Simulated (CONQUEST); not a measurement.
Crystal: VPbO3.

```xyz
5
Lattice="3.9326 0.0000 0.0000 0.0000 3.9326 0.0000 0.0000 0.0000 3.9326" Properties=species:S:1:pos:R:3 pbc="T T T"
Pb    0.0000    0.0000    0.0000
V     1.9663    1.9663    1.9663
O     1.9663    0.0000    1.9663
O     0.0000    1.9663    1.9663
O     1.9663    1.9663    0.0000
```

The cell comes from a database or a generator and needn't be the stable form of this composition.

* Program: CONQUEST 1.3
* Task: single point
* Functional: PBE
* Potentials or basis: PseudoDojo NC PBE, DZP, grid cutoff 150 Ha
* k mesh: 7 × 7 × 7
* Occupations: fermi-dirac, width 0.05 eV
* Spin: collinear spin, ferromagnetic start
* Starting moments: [0.0, 2.0, 0.0, 0.0, 0.0] μB

On this cell: pressure -2.6 GPa; largest force zero by symmetry; net moment 0.90 μB per cell; site moments Pb -0.02; V +1.06; O -0.05 μB; band gap on the k mesh none (metal or under the smearing width).

The same run follows on a disturbed copy (atoms moved at random, drawn with an rms of 0.05 Å):

```xyz
5
Lattice="3.9326 0.0000 0.0000 0.0000 3.9326 0.0000 0.0000 0.0000 3.9326" Properties=species:S:1:pos:R:3 pbc="T T T"
Pb    0.0234    0.0151    3.9130
V     2.0171    1.9656    2.0200
O     1.9937    0.0082    1.9931
O     3.9097    1.9791    1.9665
O     1.9991    1.9469    3.9201
```

What does the disturbed cell give?

The energy (extrapolated to zero smearing) moves by +5.8 meV/atom; pressure -1.3 GPa; largest force 0.492 eV/Å; net moment 0.94 μB per cell; site moments Pb -0.02; V +1.11; O -0.05 μB; band gap on the k mesh none (metal or under the smearing width).

Forces on the atoms (eV/Å):
```
Pb   0.049 -0.021  0.148
V   -0.138  0.033 -0.306
O   -0.175 -0.118 -0.100
O    0.487 -0.058  0.034
O   -0.198  0.129  0.251
```

Stress tensor (GPa, compression positive):
```
-1.11 -0.05 -0.02
-0.05 -1.50  0.17
-0.02  0.17 -1.27
```

The forces don't sum to zero, so they hold noise of the program's grid.

Caveats: the basis of atomic orbitals isn't converged, which shifts pressures, moduli and gaps; semilocal functionals often make such compounds metallic where correlation or magnetic order opens a gap, which also shifts bond lengths.

Cost: of two timed runs behind this (PBE single point), the shorter took 4.4 min of wall time and the longer 5.2 min, on one thread of Intel Xeon Platinum 8581C (Emerald Rapids). Launch command: `OMP_NUM_THREADS=1 Conquest`. The hosts were shared, so the times are rough.
